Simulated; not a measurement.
**All-electron card of CuCl**

```xyz
4
Lattice="3.9100 0.0000 0.0000 -1.9550 3.3862 0.0000 0.0000 0.0000 6.4200" Properties=species:S:1:pos:R:3 pbc="T T T"
Cu    0.0000    2.2574    0.0000
Cu    1.9550    1.1287    3.2100
Cl    0.0000    2.2574    2.4717
Cl    1.9550    1.1287    5.6817
```

Atom numbers follow the list: Cu1, Cu2, Cl3, Cl4.

Conventional cell: a = 3.910 Å, b = 3.910 Å, c = 6.420 Å, α = 90.00°, β = 90.00°, γ = 120.00°. Around Cu (atom 1) lie 4 Cl at 2.38 to 2.47 Å. Around Cl (atom 3) lie 4 Cu at 2.38 to 2.47 Å.

The cell is COD entry 9008865, as deposited and not checked against the literature; nothing was relaxed.

Methods: DFT, PBE, all-electron LAPW, scalar-relativistic; DFT, PBE, PAW with the program's default frozen-core files, scalar-relativistic.

For LAPW: a Γ-centred 12×12×7 k mesh, Fermi–Dirac smearing of 0.03 eV, basis error target 0.5 meV/atom, no spin polarisation. PAW takes a cutoff of 420 eV at this cell. The runs share mesh, smearing and spin set-up. Values come from LAPW unless marked.

```
Band gap                         : 0.44 eV, direct at Γ
Bader charges (from the PAW run) : Cu1 +0.60, Cl3 -0.60 e
Largest force                    : 0.045 eV/Å on Cu1
Volume per atom                  : 21.25 Å³
```

(1) Predict this quantity. Stress xx, yy, zz (compression positive).

(2) Löwdin charges (with 0.28 e of the cell spilling out of the atomic basis, so their sizes and signs hang on that basis): what does the calculation give?

(3) Pressure at this cell: what does the calculation give?

Answers

(1) -2.27, -2.27, -2.69 GPa.

(2) Cu1 0.59, Cl3 -0.45 e.

(3) -24.1 kbar.

Run times: of two timed runs behind this (inputs of 4 atoms), the shorter took 33 s of wall time and the longer 80 s, on one thread (processor not recorded). Launch command: `dft run input.yaml --threads 1 --pin off --max-ram 3072MiB --backend cpu --events-out ev --progress --plain --runs-dir out`. The program was a development build.
